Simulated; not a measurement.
Run record: FeCl$_{2}$

The cell (6 atoms) is FeCl$_{2}$ as a measured crystal structure (space group R-3m, primitive cell doubled). Sizeable forces remain on the atoms, so the positions aren't those of the computed minimum. Source: COD entry 9015244; it may be a high-temperature, high-pressure or metastable form.

The calculation used DFT, PBE, PAW, plane waves, scalar-relativistic (development build ahead of 0.2.0).

The input:

```yaml
crystal:
  lattice:
    - [-1.8015001, 1.04009657, -11.69066]
    - [1.8015001, -1.04009657, -5.84533]
    - [-1.8015001, -3.12028971, 0.0]
  atoms:
    - { symbol: Fe, position: [0.0, 0.0, 0.0] }
    - { symbol: Fe, position: [0.5, 0.0, 0.5], spin: 4.0 }
    - { symbol: Cl, position: [0.91236667, 0.41236667, 0.5] }
    - { symbol: Cl, position: [0.41236667, 0.41236667, 0.0] }
    - { symbol: Cl, position: [0.58763333, 0.58763333, 0.0] }
    - { symbol: Cl, position: [0.08763333, 0.58763333, 0.5] }
magnetization:
  spin_polarized: true
hamiltonian:
  xc: pbe
  pseudopotentials: { kind: paw }
basis:
  ecutwfc: 420
kpoints:
  mp_grid: { grid: [4, 7, 6] }
scf:
  occupations: { method: gaussian, width: 0.05 }
  lower_state_search: "off"
output:
  forces: true
  stress: true
```

Program output, abridged:

```
Pseudopotentials: kind: paw
Pseudopotential: Fe, paw, valence charge 16, recommended cutoff 420 eV (normal), Fe.paw
Pseudopotential: Cl, paw, valence charge 7, recommended cutoff 420 eV (normal), Cl.paw
Functional definition: PBE
Crystal: 6 atoms, lattice volume = 131.431 Å³
Basis set: ecut = 420 eV, 2525 PW (Γ), exchange–correlation on 160×90×50 points (8 copies of the dense FFT grid, shifted against one another)
Bands: 39, of which v1, the nominal top of the filled ones, is band 30 counted from 1 (29 counted from 0)
Symmetry: 4 space group operations
Space group: P2/m (ITA 10), of the structure as read, at distance tolerance 5.1e-5 Å
Magnetic group: BNS 10.42 (UNI 49), of the structure as read, at distance tolerance 5.1e-5 Å
k-points: 60 of 168
Non-local potential: Fe, projectors of the file, l = 0: 3, l = 1: 2, l = 2: 3, l = 3: 1
Non-local potential: Cl, projectors of the file, l = 0: 2, l = 1: 2, l = 2: 2
Initial density: superposition of atomic densities (chi_scale 0.1, normalization cell, long waves kept (reshape's long-wave potential 0.22 eV rms))
Starting moments: Σ|m| = 4 μB on 1 of 6 sites
Initial wavefunctions: pseudopotential atomic-orbital guess
Functional: x = pbe(κ = 0.804, μ = 0.2195149727645171), c = pbe(β = 0.06672455060314922)
SCF iter   1: F=—  HF=-13311.271092 eV  |F-HF|=—  |Δ(HF+E_count)|=         —  Δρ=3.04e-1 (↑1.67e-1 ↓3.04e-1)  dr2=3.18e2  dr2_m=1.51e1  M=0.662 μB ∫|m|=0.699 μB  β_m=0.30  ethr=3.10e-3  ⟨swp⟩=8.1  Hψ=18866  notcnv=0  defer=18
preconditioner: auto → Kerker (q_TF=auto, 2.394 Å⁻¹)  [metal: Δε(μ)=0.006 eV  Ē_g=9.694 eV  σ=0.050 eV  W_gap=0.07  n_scr=30 (ndim 8)  ℏωp=21.5 eV  f_vac=0.100  D(μ)=5.79/eV (n_scr^D=56)]
spin=Collinear: Kerker preconditioning applied to the charge; magnetization (m = ρ↑ − ρ↓) channel mixes plain (no charge-response kernel on spin).
SCF iter   2: F=—  HF=-13288.427318 eV  |F-HF|=—  |Δ(HF+E_count)|=    2.28e1  Δρ=9.94e-2 (↑8.91e-2 ↓9.94e-2)  dr2=2.84e1  dr2_m=2.35e-1  M=4.550 μB ∫|m|=4.763 μB  β_m=0.30  ethr=3.10e-3  ⟨swp⟩=4.1  Hψ=12707  notcnv=0  defer=213
SCF iter   3: F=—  HF=-13282.600324 eV  |F-HF|=—  |Δ(HF+E_count)|=    5.83e0  Δρ=5.51e-2 (↑4.51e-2 ↓5.51e-2)  dr2=6.81e0  dr2_m=3.00e-1  M=4.000 μB ∫|m|=4.026 μB  β_m=0.30  ethr=3.10e-3  ⟨swp⟩=3.8  Hψ=11457  notcnv=0  defer=352
SCF iter   4: F=—  HF=-13282.448378 eV  |F-HF|=—  |Δ(HF+E_count)|=   1.52e-1  Δρ=7.18e-2 (↑2.85e-2 ↓7.18e-2)  dr2=1.80e1  dr2_m=7.26e-1  M=4.544 μB ∫|m|=5.067 μB  β_m=0.30  ethr=3.10e-3  ⟨swp⟩=2.5  Hψ=9712  notcnv=0  defer=402
SCF iter   5: F=—  HF=-13282.369182 eV  |F-HF|=—  |Δ(HF+E_count)|=   7.92e-2  Δρ=8.25e-2 (↑1.35e-2 ↓8.25e-2)  dr2=1.29e1  dr2_m=1.86e0  M=3.724 μB ∫|m|=3.754 μB  β_m=0.30  ethr=3.10e-3  ⟨swp⟩=3.3  Hψ=10412  notcnv=0  defer=361
SCF iter   6: F=—  HF=-13281.623686 eV  |F-HF|=—  |Δ(HF+E_count)|=   7.45e-1  Δρ=3.49e-2 (↑1.15e-2 ↓3.49e-2)  dr2=3.12e0  dr2_m=2.99e-1  M=4.003 μB ∫|m|=4.704 μB  β_m=0.30  ethr=3.10e-3  ⟨swp⟩=3.0  Hψ=9480  notcnv=0  defer=387
SCF iter   7: F=—  HF=-13281.558749 eV  |F-HF|=—  |Δ(HF+E_count)|=   6.49e-2  Δρ=3.05e-2 (↑1.37e-2 ↓3.05e-2)  dr2=1.78e0  dr2_m=3.57e-1  M=4.000 μB ∫|m|=4.073 μB  β_m=0.30  ethr=3.10e-3  ⟨swp⟩=2.2  Hψ=6201  notcnv=0  defer=343
SCF iter   8: F=—  HF=-13281.529562 eV  |F-HF|=—  |Δ(HF+E_count)|=   2.92e-2  Δρ=2.34e-2 (↑1.12e-2 ↓2.34e-2)  dr2=1.52e0  dr2_m=1.20e-1  M=4.000 μB ∫|m|=4.544 μB  β_m=0.30  ethr=2.97e-3  ⟨swp⟩=2.0  Hψ=5777  notcnv=0  defer=345
SCF iter   9: F=—  HF=-13281.506867 eV  |F-HF|=—  |Δ(HF+E_count)|=   2.27e-2  Δρ=1.64e-2 (↑7.56e-3 ↓1.64e-2)  dr2=1.84e-1  dr2_m=1.54e-1  M=4.000 μB ∫|m|=4.140 μB  β_m=0.30  ethr=2.54e-3  ⟨swp⟩=2.0  Hψ=5807  notcnv=0  defer=351
SCF iter  10: F=—  HF=-13281.534817 eV  |F-HF|=—  |Δ(HF+E_count)|=   2.80e-2  Δρ=1.81e-2 (↑5.34e-3 ↓1.81e-2)  dr2=3.78e-1  dr2_m=1.50e-1  M=4.000 μB ∫|m|=4.098 μB  β_m=0.30  ethr=3.06e-4  ⟨swp⟩=2.0  Hψ=5983  notcnv=0  defer=377
SCF iter  11: F=—  HF=-13281.546232 eV  |F-HF|=—  |Δ(HF+E_count)|=   1.14e-2  Δρ=9.93e-3 (↑2.84e-3 ↓9.93e-3)  dr2=1.12e-1  dr2_m=4.63e-2  M=4.000 μB ∫|m|=4.110 μB  β_m=0.30  ethr=3.06e-4  ⟨swp⟩=2.0  Hψ=5765  notcnv=0  defer=385
Mixer restart at iter 11: flushing history
spin-set hold released at iteration 11 (the charge has settled, or the pull on large starting moments outlasts its swing): the magnetisation degrees of freedom join the quasi-Newton model from the next iteration; the mixer history was flushed
SCF iter  12: F=—  HF=-13281.565864 eV  |F-HF|=—  |Δ(HF+E_count)|=   1.96e-2  Δρ=1.63e-2 (↑3.94e-3 ↓1.63e-2)  dr2=5.98e-1  dr2_m=5.14e-2  M=4.000 μB ∫|m|=4.344 μB  β_m=0.16  ethr=1.87e-4  ⟨swp⟩=2.0  Hψ=5799  notcnv=0  defer=393  recentre
SCF iter  13: F=—  HF=-13281.549710 eV  |F-HF|=—  |Δ(HF+E_count)|=   1.62e-2  Δρ=9.17e-3 (↑2.25e-3 ↓9.17e-3)  dr2=1.05e-1  dr2_m=3.64e-2  M=4.000 μB ∫|m|=4.109 μB  β_m=0.04  ethr=1.87e-4  ⟨swp⟩=2.0  Hψ=5689  notcnv=0  defer=391
SCF iter  14: F=—  HF=-13281.549061 eV  |F-HF|=—  |Δ(HF+E_count)|=   6.49e-4  Δρ=3.94e-3 (↑2.43e-3 ↓3.94e-3)  dr2=8.43e-3  dr2_m=1.04e-2  M=4.000 μB ∫|m|=4.143 μB  β_m=0.20  ethr=1.74e-4  ⟨swp⟩=2.0  Hψ=5649  notcnv=0  defer=392
[... 21 iterations left out ...]
SCF iter  36: F=—  HF=-13281.563695 eV  |F-HF|=—  |Δ(HF+E_count)|=   3.89e-4  Δρ=4.67e-4 (↑2.93e-4 ↓4.67e-4)  dr2=5.35e-5  dr2_m=1.56e-4  M=4.000 μB ∫|m|=4.099 μB  β_m=1.00  ethr=1.18e-7  ⟨swp⟩=2.2  Hψ=7955  notcnv=0  defer=402
SCF iter  37: F=—  HF=-13281.563718 eV  |F-HF|=—  |Δ(HF+E_count)|=   2.30e-5  Δρ=4.73e-4 (↑3.14e-4 ↓4.73e-4)  dr2=4.91e-5  dr2_m=1.71e-4  M=4.000 μB ∫|m|=4.100 μB  β_m=1.00  ethr=8.92e-8  ⟨swp⟩=2.0  Hψ=7795  notcnv=0  defer=402
SCF iter  38: F=—  HF=-13281.563865 eV  |F-HF|=—  |Δ(HF+E_count)|=   1.47e-4  Δρ=5.76e-4 (↑3.68e-4 ↓5.76e-4)  dr2=8.25e-5  dr2_m=2.48e-4  M=4.000 μB ∫|m|=4.104 μB  β_m=1.00  ethr=8.18e-8  ⟨swp⟩=2.0  Hψ=7899  notcnv=0  defer=402
SCF iter  39: F=—  HF=-13281.563800 eV  |F-HF|=—  |Δ(HF+E_count)|=   6.49e-5  Δρ=5.16e-4 (↑4.20e-4 ↓5.16e-4)  dr2=1.42e-4  dr2_m=2.36e-4  M=4.000 μB ∫|m|=4.104 μB  β_m=1.00  ethr=8.18e-8  ⟨swp⟩=2.0  Hψ=7977  notcnv=0  defer=402
SCF iter  40: F=—  HF=-13281.563752 eV  |F-HF|=—  |Δ(HF+E_count)|=   4.84e-5  Δρ=4.50e-4 (↑4.50e-4 ↓3.97e-4)  dr2=1.16e-4  dr2_m=1.87e-4  M=4.000 μB ∫|m|=4.105 μB  β_m=1.00  ethr=8.18e-8  ⟨swp⟩=2.0  Hψ=7810  notcnv=0  defer=403
SCF iter  41: F=—  HF=-13281.563793 eV  |F-HF|=—  |Δ(HF+E_count)|=   4.10e-5  Δρ=4.98e-4 (↑3.60e-4 ↓4.98e-4)  dr2=9.68e-5  dr2_m=2.03e-4  M=4.000 μB ∫|m|=4.104 μB  β_m=1.00  ethr=8.18e-8  ⟨swp⟩=2.0  Hψ=7893  notcnv=0  defer=403
SCF iter  42: F=—  HF=-13281.563970 eV  |F-HF|=—  |Δ(HF+E_count)|=   1.77e-4  Δρ=7.61e-4 (↑4.17e-4 ↓7.61e-4)  dr2=5.03e-4  dr2_m=3.51e-4  M=4.000 μB ∫|m|=4.107 μB  β_m=0.70  ethr=8.18e-8  ⟨swp⟩=2.0  Hψ=7855  notcnv=0  defer=403  recentre
SCF iter  43: F=—  HF=-13281.563873 eV  |F-HF|=—  |Δ(HF+E_count)|=   9.70e-5  Δρ=5.95e-4 (↑3.92e-4 ↓5.95e-4)  dr2=1.79e-4  dr2_m=2.69e-4  M=4.000 μB ∫|m|=4.105 μB  β_m=1.00  ethr=8.18e-8  ⟨swp⟩=2.0  Hψ=4658  notcnv=0  defer=403
SCF iter  44: F=—  HF=-13281.564002 eV  |F-HF|=—  |Δ(HF+E_count)|=   1.29e-4  Δρ=7.67e-4 (↑4.39e-4 ↓7.67e-4)  dr2=4.19e-4  dr2_m=3.85e-4  M=4.000 μB ∫|m|=4.107 μB  β_m=0.72  ethr=8.18e-8  ⟨swp⟩=2.1  Hψ=7726  notcnv=0  defer=403
SCF iter  45: F=—  HF=-13281.564084 eV  |F-HF|=—  |Δ(HF+E_count)|=   8.20e-5  Δρ=7.08e-4 (↑5.41e-4 ↓7.08e-4)  dr2=2.48e-4  dr2_m=4.32e-4  M=4.000 μB ∫|m|=4.109 μB  β_m=0.44  ethr=8.18e-8  ⟨swp⟩=2.0  Hψ=7801  notcnv=0  defer=403
SCF iter  46: F=—  HF=-13281.563910 eV  |F-HF|=—  |Δ(HF+E_count)|=   1.73e-4  Δρ=5.31e-4 (↑4.85e-4 ↓5.31e-4)  dr2=8.82e-5  dr2_m=2.93e-4  M=4.000 μB ∫|m|=4.106 μB  β_m=1.00  ethr=8.18e-8  ⟨swp⟩=2.0  Hψ=7537  notcnv=0  defer=403
SCF iter  47: F=—  HF=-13281.563929 eV  |F-HF|=—  |Δ(HF+E_count)|=   1.85e-5  Δρ=7.50e-4 (↑4.03e-4 ↓7.50e-4)  dr2=4.94e-4  dr2_m=3.40e-4  M=4.000 μB ∫|m|=4.104 μB  β_m=1.00  ethr=8.18e-8  ⟨swp⟩=2.0  Hψ=7841  notcnv=0  defer=403
SCF iter  48: F=—  HF=-13281.564034 eV  |F-HF|=—  |Δ(HF+E_count)|=   1.05e-4  Δρ=7.92e-4 (↑4.29e-4 ↓7.92e-4)  dr2=4.08e-4  dr2_m=4.02e-4  M=4.000 μB ∫|m|=4.107 μB  β_m=0.33  ethr=8.18e-8  ⟨swp⟩=2.1  Hψ=6391  notcnv=0  defer=403
SCF iter  49: F=—  HF=-13281.563815 eV  |F-HF|=—  |Δ(HF+E_count)|=   2.19e-4  Δρ=4.65e-4 (↑3.89e-4 ↓4.65e-4)  dr2=4.12e-6  dr2_m=2.17e-4  M=4.000 μB ∫|m|=4.106 μB  ethr=8.18e-8  ⟨swp⟩=1.0  Hψ=12674  notcnv=0
Mixer restart at iter 49: flushing history
iteration 49: the SCF's residuals had fallen too slowly under its mixing. It goes on by minimising its free energy, and can end on another state than longer mixing would; under `scf.algorithm: density_mixing` no SCF does so, but by `scf.convergence.dm_fallback`
SCF iter  50: F=—  HF=-13281.876610 eV  |F-HF|=—  |Δ(HF+E_count)|=   3.13e-1  Δρ=7.50e-3 (↑5.14e-3 ↓7.50e-3)  dr2=1.92e-1  dr2_m=1.34e-2  M=4.000 μB ∫|m|=4.908 μB  ethr=6.87e-9  ⟨swp⟩=6.6  Hψ=38269  notcnv=0
SCF iter  51: F=—  HF=-13281.856908 eV  |F-HF|=—  |Δ(HF+E_count)|=   1.97e-2  Δρ=3.04e-3 (↑2.58e-3 ↓3.04e-3)  dr2=2.58e-2  dr2_m=3.32e-3  M=4.000 μB ∫|m|=4.912 μB  ethr=6.87e-9  ⟨swp⟩=6.3  Hψ=27662  notcnv=0
SCF iter  52: F=—  HF=-13281.857649 eV  |F-HF|=—  |Δ(HF+E_count)|=   7.41e-4  Δρ=1.04e-3 (↑7.78e-4 ↓1.04e-3)  dr2=2.50e-3  dr2_m=2.89e-4  M=4.000 μB ∫|m|=4.934 μB  ethr=6.87e-9  ⟨swp⟩=5.3  Hψ=24763  notcnv=0
SCF iter  53: F=—  HF=-13281.857633 eV  |F-HF|=—  |Δ(HF+E_count)|=   1.62e-5  Δρ=7.21e-5 (↑6.39e-5 ↓7.21e-5)  dr2=1.29e-5  dr2_m=1.86e-6  M=4.000 μB ∫|m|=4.936 μB  ethr=6.87e-9  ⟨swp⟩=4.9  Hψ=21497  notcnv=0
SCF iter  54: F=—  HF=-13281.857636 eV  |F-HF|=—  |Δ(HF+E_count)|=   2.65e-6  Δρ=1.20e-5 (↑1.19e-5 ↓1.20e-5)  dr2=8.89e-7  dr2_m=2.83e-8  M=4.000 μB ∫|m|=4.936 μB  ethr=6.87e-9  ⟨swp⟩=3.1  Hψ=16889  notcnv=0
SCF iter  55: F=—  HF=-13281.857636 eV  |F-HF|=—  |Δ(HF+E_count)|=   1.59e-7  Δρ=9.92e-6 (↑9.86e-6 ↓9.92e-6)  dr2=3.79e-7  dr2_m=8.15e-9  M=4.000 μB ∫|m|=4.936 μB  ethr=1.48e-9  ⟨swp⟩=1.9  Hψ=13807  notcnv=0
SCF iter  56: F=-13281.857636 eV  HF=-13281.857636 eV  |F-HF|=3.78e-10  |Δ(HF+E_count)|=   5.08e-8  Δρ=1.80e-6 (↑1.19e-6 ↓1.80e-6)  dr2=2.49e-9  dr2_m=1.97e-9  M=4.000 μB ∫|m|=4.936 μB  ethr=1.67e-10  ⟨swp⟩=3.2  Hψ=14563  notcnv=0
SCF iter  57: F=-13281.857636 eV  HF=-13281.857636 eV  |F-HF|=3.37e-10  |Δ(HF+E_count)|=  1.82e-12  Δρ=1.80e-6 (↑1.20e-6 ↓1.80e-6)  dr2=2.54e-9  dr2_m=1.97e-9  M=4.000 μB ∫|m|=4.936 μB  ethr=4.15e-12  ⟨swp⟩=1.1  Hψ=16064  notcnv=0
SCF 1 converged in 57 iterations: F = -13281.857636 eV  dr2 = 2.54e-9
  greatest PAW one-centre occupation: 1.005 electrons in one spin orbital (limit 2), on the Fe atom at site 1 (counted from 0), in its partial waves of l = 1
SCF converged after 57 iterations
Magnetization: 4.0000 μB (32.0000 up, 28.0000 down)
Absolute magnetization: 5.4114 μB (∫|ρ↑−ρ↓|, with the PAW one-centre terms)
Spin contamination: 1.2491 ħ² per cell (⟨S²⟩ above its minimum at these occupations)
Per-site moments (μB) at R_I (Å): [(0.0176, 1.0310), (3.4891, 1.0310), (0.0590, 1.0310), (0.0917, 1.0310), (0.0917, 1.0310), (0.0590, 1.0310)]
Free energy (F): -13281.857636 eV
Harris-Foulkes:  -13281.857636 eV  (|F-HF|=3.37e-10)
Internal energy: -13281.850806 eV  (E = F + TS)
E sigma→0 (E₀):  -13281.854221 eV
Entropy (-TS):   -0.006829 eV (-1.138 meV/atom)
Fermi energy:    5.898545 eV
--- Per-component energies (eV) ---
  E_band       = -882.806731
  E_kinetic    = 1324.899753
  E_local      = -8572.220958  (includes V_loc(G=0)·N_el)
  E_nonlocal   = 573.432741
  E_hartree    = 3584.212259
  E_xc         = -654.827350
  E_vxc        = -778.967273  (∫ρ·V_xc dr)
  E_paw        = -5378.688000  (= ΣΔE_a)
  E_vpaw       = -598.380377  (= ΣTr[D̂ρ^β])
  E_aug_tail   = 0.002143  (compensation charges beyond the density's cutoff)
  E_ewald      = -4158.661395
  E_smearing   = -0.006829  (= −TS)
  E_closure    = 0.000000  (closes the sum)
  Σ components = -13281.857636   (vs F -13281.857636, Δ=0.00e0)
--- Forces (eV/Å), atoms counted from 1 ---
  atom   1  Fe    -0.00000000     0.00000000     0.00000000
  atom   2  Fe    -0.00000000     0.00000000     0.00000000
  atom   3  Cl    -0.37725677     0.21780930     1.19168797
  atom   4  Cl     0.32351346    -0.18678059     0.85129110
  atom   5  Cl    -0.32351346     0.18678059    -0.85129110
  atom   6  Cl     0.37725677    -0.21780930    -1.19168797
  max |Σ_I F_I| component: 2.22e-16 eV/Å
--- Stress (GPa, compression-positive) ---
       -4.188017      -0.125879       0.185009
       -0.125879      -4.333369      -0.106815
        0.184802      -0.106695       0.042484
  P = ⅓ Tr σ = -2.8263 GPa (-28.263 kbar)
--- Band table (eV; the first three rows and the last of 120) ---
  k-point 0 ↑: bands = ["-83.7264", "-80.8989", "-49.9390", "-49.8158", "-49.5837", "-47.1945", "-46.9763", "-46.8298", "-10.6438", "-9.8441", "-9.7104", "-9.6743", "-0.4377", "-0.2440", "0.4674", "0.8490", "1.0175", "1.5687", "1.8029", "1.9934", "2.5932", "2.6667", "2.8810", "2.9639", "2.9762", "3.1471", "3.6213", "4.3675", "4.4348", "4.8344", "5.0725", "5.2314", "6.6851", "6.7117", "8.9088", "10.3936", "11.0049", "11.7655", "13.1071"]
  k-point 1 ↑: bands = ["-83.7264", "-80.8989", "-49.9389", "-49.8157", "-49.5845", "-47.1944", "-46.9772", "-46.8297", "-10.5313", "-9.8236", "-9.6722", "-9.6406", "-0.2804", "-0.0486", "0.5062", "0.8668", "0.9912", "1.2495", "1.6502", "1.6688", "2.1292", "2.3983", "2.6126", "2.6612", "3.1726", "3.3163", "3.6244", "4.3482", "4.3824", "4.8462", "5.0958", "5.2390", "6.5839", "6.6523", "9.6231", "10.9147", "11.7919", "12.3138", "12.9227"]
  k-point 2 ↑: bands = ["-83.7264", "-80.8988", "-49.9388", "-49.8155", "-49.5860", "-47.1943", "-46.9791", "-46.8295", "-10.2533", "-9.8251", "-9.5928", "-9.5724", "0.0108", "0.2846", "0.5214", "0.6143", "0.8610", "0.8700", "1.2331", "1.5589", "1.6404", "1.8041", "2.2743", "2.5756", "3.1103", "3.1832", "3.5052", "4.2260", "4.5758", "4.7372", "5.1068", "5.4455", "6.5085", "6.6270", "10.5042", "11.1291", "12.2594", "12.8012", "13.1082"]
  k-point 59 ↓: bands = ["-80.8875", "-79.7068", "-47.1907", "-46.9014", "-46.8783", "-45.8946", "-45.8546", "-45.7935", "-9.7866", "-9.7207", "-9.5986", "-9.5382", "-0.0022", "0.0064", "0.6029", "0.6132", "1.4799", "1.4888", "1.9480", "1.9555", "2.0546", "2.0941", "2.7102", "2.7106", "4.7628", "4.8832", "5.5157", "5.7699", "6.1788", "6.3568", "6.6178", "6.6217", "7.2404", "7.4445", "10.8269", "10.9721", "12.0345", "12.0528", "13.3267"]
```

Among 13 converged runs of this cell from various starts and settings, this end is 183 meV/atom above the lowest found (ferromagnetic, site moments Fe1 3.50, Fe2 3.50 μB, total 8.00 μB per cell, no gap on the k-mesh).

The log names the space group P2/m, not the crystal's R-3m, as the starting moments make like atoms unequal.

A semilocal functional without U tends to delocalise d and f electrons, and can give a metal where the real compound is an insulator. The mesh is too coarse to rank close states of a metal with certainty: differences of some tens of meV/atom may change, at times in sign.

The run took 8.5 min on 2 threads of Arm Neoverse N1, with other jobs on the host, peak memory 1.4 GiB.
